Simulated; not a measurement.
Relax this structure to zero stress and force, keeping its symmetry:

```cif
data_structure
_symmetry_space_group_name_H-M 'P 1'
_symmetry_Int_Tables_number 1
_cell_length_a 6.8427
_cell_length_b 6.8427
_cell_length_c 6.8427
_cell_angle_alpha 33.139
_cell_angle_beta 33.139
_cell_angle_gamma 33.139
_cell_volume 85.23
loop_
_atom_site_label
_atom_site_type_symbol
_atom_site_fract_x
_atom_site_fract_y
_atom_site_fract_z
_atom_site_occupancy
Ni1 Ni 0.00000 0.00000 0.00000 1
I1 I 0.25546 0.25546 0.25546 1
I2 I 0.74454 0.74454 0.74454 1
```

These are results of DFT PBE+D3(BJ), scalar-relativistic, plane waves, PAW, not measurements.

Settings: cutoff 420 eV, Γ-centred mesh 12×12×12 on the computed 3-atom cell, Gaussian smearing of 0.10 eV; collinear spin from starting moments 1.38 0.25 0.25 μB.

Problem. What does it relax to?

Solution. The volume is unchanged to within 0.01 Å³/atom to 28.41 Å³/atom, and the energy changes by under 0.1 meV/atom. The cell ends with a moment of 1.99 μB (only this magnetic start was tried). Final structure:
```cif
data_structure
_symmetry_space_group_name_H-M 'R-3m:H'
_symmetry_Int_Tables_number 166
_cell_length_a 3.9028
_cell_length_b 3.9028
_cell_length_c 19.3831
_cell_angle_alpha 90.000
_cell_angle_beta 90.000
_cell_angle_gamma 120.000
_cell_volume 255.68
loop_
_atom_site_label
_atom_site_type_symbol
_atom_site_symmetry_multiplicity
_atom_site_Wyckoff_symbol
_atom_site_fract_x
_atom_site_fract_y
_atom_site_fract_z
_atom_site_occupancy
Ni1 Ni 3 a 0.00000 0.00000 0.00000 1
I1 I 6 c 0.33333 0.66667 0.92213 1
```

Spin-orbit coupling is left out, which matters for the bands of heavy elements. The cell holds one magnetic atom, so it can only be ferromagnetic; an antiferromagnetic order may lie lower.

Timing: a run of the PBE+D3(BJ) cell relaxation behind this (3 atoms in its input) took 84 s of wall time on one thread of Intel Xeon 6975P-C (Granite Rapids). Command: `dft run input.yaml --threads 1 --pin off --max-ram 2560MiB --backend cpu --events-out ev --progress --plain --runs-dir out`. The host was shared, and the program was a development build.
